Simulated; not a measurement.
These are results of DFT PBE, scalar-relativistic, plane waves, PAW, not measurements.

Levels along Γ–T–H2 | H0–L–Γ–S0 | S2–F–Γ, in eV from the Fermi level, sorted by energy at each point. Points in fractions of the primitive reciprocal vectors: Γ (0.000 0.000 0.000), T (0.500 0.500 0.500), H2 (0.767 0.233 0.500), H0 (0.500 -0.233 0.233), L (0.500 0.000 0.000), S0 (0.366 -0.366 0.000), S2 (0.634 0.000 0.366), F (0.500 0.000 0.500).
```
point  k (1/Å, with 2π)  band 39  band 40  band 41  band 42  band 43  band 44  band 45
    Γ             0.000    -4.04    -3.99    -0.82    -0.08    -0.08     0.43     0.43
    -             0.096    -4.04    -4.04    -0.78    -0.06    -0.06     0.41     0.41
    -             0.192    -4.06    -4.06    -0.64    -0.01    -0.01     0.39     0.39
    -             0.288    -4.12    -4.12    -0.45     0.08     0.08     0.39     0.39
    -             0.384    -4.22    -4.22    -0.22     0.21     0.21     0.40     0.40
    -             0.481    -4.36    -4.36     0.03     0.35     0.35     0.43     0.43
    -             0.577    -4.51    -4.51     0.27     0.45     0.45     0.48     0.48
    T             0.673    -4.67    -4.67     0.45     0.45     0.49     0.49     0.49
    -             0.767    -4.62    -4.62     0.32     0.32     0.46     0.46     0.55
    -             0.861    -4.56    -4.56     0.15     0.15     0.37     0.37     0.57
    -             0.955    -4.51    -4.51    -0.03    -0.03     0.27     0.27     0.58
    -             1.049    -4.47    -4.47    -0.20    -0.20     0.19     0.19     0.60
    -             1.143    -4.45    -4.45    -0.38    -0.38     0.14     0.14     0.62
    -             1.237    -4.42    -4.42    -0.55    -0.55     0.12     0.12     0.64
   H2             1.331    -4.37    -4.37    -0.69    -0.69     0.12     0.12     0.67
   H0             1.331    -4.37    -4.37    -0.69    -0.69     0.12     0.12     0.67
    -             1.413    -4.33    -4.33    -0.77    -0.77     0.15     0.15     0.69
    -             1.495    -4.30    -4.30    -0.81    -0.81     0.19     0.19     0.72
    -             1.577    -4.28    -4.28    -0.81    -0.81     0.24     0.24     0.74
    -             1.659    -4.25    -4.25    -0.78    -0.78     0.29     0.29     0.73
    -             1.741    -4.22    -4.22    -0.72    -0.72     0.33     0.33     0.69
    -             1.823    -4.20    -4.20    -0.67    -0.67     0.35     0.35     0.66
    L             1.905    -4.20    -4.20    -0.65    -0.65     0.35     0.35     0.64
    -             2.011    -4.26    -4.18    -0.67    -0.61     0.32     0.35     0.63
    -             2.118    -4.36    -4.19    -0.69    -0.54     0.26     0.34     0.61
    -             2.224    -4.40    -4.19    -0.71    -0.45     0.18     0.34     0.58
    -             2.331    -4.27    -4.15    -0.74    -0.34     0.09     0.35     0.54
    -             2.437    -4.14    -4.08    -0.78    -0.22     0.01     0.38     0.49
    -             2.544    -4.07    -4.02    -0.81    -0.12    -0.05     0.41     0.44
    Γ             2.651    -4.04    -3.99    -0.82    -0.08    -0.08     0.43     0.43
    -             2.780    -4.08    -4.02    -0.81    -0.14    -0.05     0.40     0.47
    -             2.908    -4.18    -4.08    -0.80    -0.29     0.02     0.37     0.53
    -             3.037    -4.33    -4.15    -0.80    -0.45     0.09     0.36     0.58
    -             3.166    -4.40    -4.21    -0.83    -0.59     0.12     0.37     0.63
    -             3.295    -4.29    -4.26    -0.90    -0.65     0.11     0.36     0.68
    -             3.424    -4.42    -4.18    -0.92    -0.69     0.10     0.29     0.72
   S0             3.553    -4.59    -4.15    -0.85    -0.72     0.09     0.18     0.65
   S2             3.553    -4.59    -4.15    -0.85    -0.72     0.09     0.18     0.65
    -             3.600    -4.65    -4.15    -0.81    -0.72     0.08     0.14     0.62
    -             3.647    -4.64    -4.16    -0.76    -0.73     0.06     0.11     0.60
    -             3.694    -4.63    -4.17    -0.74    -0.70     0.04     0.08     0.58
    -             3.741    -4.62    -4.17    -0.74    -0.65     0.03     0.06     0.57
    -             3.788    -4.62    -4.18    -0.74    -0.61     0.01     0.04     0.56
    -             3.835    -4.62    -4.19    -0.74    -0.58     0.00     0.04     0.56
    F             3.882    -4.62    -4.19    -0.74    -0.57     0.00     0.04     0.55
    -             4.003    -4.56    -4.21    -0.73    -0.57     0.04     0.09     0.53
    -             4.123    -4.43    -4.25    -0.68    -0.58     0.14     0.21     0.47
    -             4.243    -4.31    -4.23    -0.61    -0.54     0.21     0.24     0.50
    -             4.363    -4.21    -4.17    -0.66    -0.37     0.10     0.32     0.55
    -             4.483    -4.12    -4.09    -0.73    -0.21     0.00     0.36     0.51
    -             4.603    -4.06    -4.03    -0.80    -0.11    -0.06     0.40     0.45
    Γ             4.723    -4.04    -3.99    -0.82    -0.08    -0.08     0.43     0.43
```

The cell has space group R-3c, 10 atoms and 84 electrons in the valence of the PAW potentials, and holds 2 elements, among them Ti; it is relaxed at this level.

Cutoff 420 eV, k mesh 12×12×12. No spin polarisation.

Which material gives these bands?

Ti2O3, conventional cell a = 5.100 Å, b = 5.100 Å, c = 14.009 Å, α = 90.00°, β = 90.00°, γ = 120.00°. Other compounds weren't ruled out.

It was relaxed from a cell as deposited in COD.

Wall-clock times with 10 atoms in the input, where recorded: PBE single point, 2.4 min; PBE cell relaxation, 3.4 min. They ran on one thread of AMD EPYC 9R45 (Zen 5). Launch command: `dft run input.yaml --threads 1 --pin off --max-ram 2560MiB --backend cpu --events-out ev --progress --plain --runs-dir out`. This isn't a like-for-like benchmark. The hosts were shared, and the program was a development build.
